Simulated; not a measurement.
# TaMo: straining the crystal, biaxial strain in the a-b plane

The task here is to estimate one member of a computed series from the others.

Computed with an electronic-structure code (DFT PBE, scalar-relativistic, plane waves, PAW, unless a step's input says otherwise).

2 further runs of the same task are left out: 2 set aside as unsound or not needed.

## The starting structure

It takes space group Cmmm (No. 65, orthorhombic). Conventional cell: a = 3.236 Å, b = 4.659 Å, c = 4.482 Å, α = 90.00°, β = 90.00°, γ = 90.00°. Ta (site symmetry mmm) has 4 Mo at 2.76 Å and 4 Ta at 2.84 Å as nearest neighbours. Around Mo (site symmetry mmm) lie 4 Ta at 2.76 Å and 4 Mo at 2.84 Å.

Structure file:

```cif
data_structure
_symmetry_space_group_name_H-M 'P 1'
_symmetry_Int_Tables_number 1
_cell_length_a 3.2359
_cell_length_b 4.6594
_cell_length_c 4.4818
_cell_angle_alpha 90.000
_cell_angle_beta 90.000
_cell_angle_gamma 90.000
_cell_volume 67.57
loop_
_atom_site_label
_atom_site_type_symbol
_atom_site_fract_x
_atom_site_fract_y
_atom_site_fract_z
_atom_site_occupancy
Ta1 Ta 0.50000 0.00000 0.50000 1
Ta2 Ta 0.00000 0.50000 0.50000 1
Mo1 Mo 0.00000 0.00000 0.00000 1
Mo2 Mo 0.50000 0.50000 0.00000 1
```

It goes back to an entry of the Materials Project, which need not be the stable form.

The first run:

Input file input.yaml:

```yaml
crystal:
  lattice:
    - [3.2359139976, 0.0, 0.0]
    - [0.0, 4.6593621204, 0.0]
    - [0.0, 0.0, 4.4817723877]
  atoms:
    - { symbol: Ta, position: [0.5, 0.0, 0.5] }
    - { symbol: Ta, position: [0.0, 0.5, 0.5] }
    - { symbol: Mo, position: [0.0, 0.0, 0.0] }
    - { symbol: Mo, position: [0.5, 0.5, 0.0] }
basis:
  ecutwfc: 420
kpoints:
  mp_grid: { grid: [14, 10, 10] }
hamiltonian:
  xc: pbe
scf:
  occupations: { method: gaussian, width: 0.1 }
output:
  forces: true
  stress: true
  eigenvalues: true
```

Among the steps run: The unstrained reference; The cell strained by -1.0 %; Strain +1.0 %; The cell strained by -2.0 %; At +2.0 %; The cell strained by -3.0 %; At +3.0 %.

One table of the session follows, with a row left open; its other results are not shown here.

Lengths are those of the vectors of the cell that was run; stresses in GPa:

```
strain (%)  ΔE (meV/atom)  a (Å)  b (Å)  c (Å)
      -3.0           32.0  3.139  4.520  4.632
      -2.0           14.3  3.171  4.566  4.576
      -1.0              ?      ?      ?      ?
      +0.0            0.0  3.236  4.659  4.482
      +1.0            3.0  3.268  4.706  4.438
      +2.0           12.3  3.301  4.753  4.396
      +3.0           27.1  3.333  4.799  4.354
```

Estimate the missing values for strain (%) = -1.0.

Worked estimate for «ΔE (meV/atom)». A straight line through the neighbours (-2.0, 14.3) and (0.0, 0.0) gives 14.3 + (0.0 − 14.3) × (-1.0 + 2.0) / (0.0 + 2.0) = 7.2; a parabola fitted to 4 rows on both sides gives 3.7.

As computed: ΔE (meV/atom): 3.6; a (Å): 3.204; b (Å): 4.613; c (Å): 4.527. In «ΔE (meV/atom)» the line misses by +3.6 and the parabola by +0.1.

ΔE is over the unstrained cell. Stress in GPa, positive in compression, on the Cartesian axes of the input. 

Wall time of the runs: PBE single point (4 atoms), 14 s; PBE cell relaxation (7 runs, 2 to 4 atoms), 52 to 87 s each. They ran on one thread (processor not recorded). The times give a sense of scale, and aren't a controlled comparison. The program was a development build.
